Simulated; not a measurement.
**What spin–orbit coupling does to the bands of NiHg**

```
Ni Hg
1.0
     3.10170    0.00000    0.00000
     0.00000    3.10170    0.00000
     0.00000    0.00000    3.25815
Ni Hg
1 1
Direct
  0.50000 0.50000 0.50000
  0.00000 0.00000 0.00000
```

Atom numbers follow the list: Ni1, Hg2.

The cell is the one relaxed in the Materials Project (mp-1057320), not relaxed further here; entries there can be hypothetical.

Spin polarisation is left out, and whether a magnetic state lies lower isn't shown here.

Levels of theory: DFT, PBE, all-electron LAPW, scalar-relativistic; DFT, PBE, all-electron LAPW, Dirac equation with spin-orbit coupling.

Numerical set-up: a Γ-centred 11×11×10 k mesh, Fermi–Dirac smearing of 0.05 eV, basis error target 0.25 meV/atom, no spin polarisation.

Levels between -6 and 4 eV, each run counted from its own valence-band top where it has a gap, else its Fermi level. Scalar levels are listed once for both spins; with the coupling every spinor state is counted. Levels near the edges of the range can cross them.

**Question.** At Γ (0.000, 0.000, 0.000) the scalar-relativistic levels are -1.44, -1.32, -0.65 (×2), -0.64. What are they with spin–orbit coupling?

**Answer.** -5.91 (×2), -1.45 (×2), -1.33 (×2), -0.72 (×2), -0.71 (×2), -0.53 (×2).

**Question.** At M (0.500, 0.500, 0.000) the scalar-relativistic levels are -5.89, -2.98, -1.04, -1.01 (×2), -0.66 (×2), -0.48, 2.13. What are they with spin–orbit coupling?

**Answer.** -5.61 (×2), -2.94 (×2), -1.47 (×2), -1.06 (×2), -0.69 (×2), -0.68 (×2), -0.67 (×2), -0.47 (×2), 2.14 (×2).

Cost: of two timed runs behind this (inputs of 2 atoms), the shorter took 65 s of wall time and the longer 13 min, on one thread of Arm Neoverse V1. Launch command: `dft run input.yaml --threads 1 --pin off --max-ram 2048MiB --backend cpu --events-out ev --progress --plain --runs-dir out`. The hosts were shared, so the times are rough. The program was a development build.
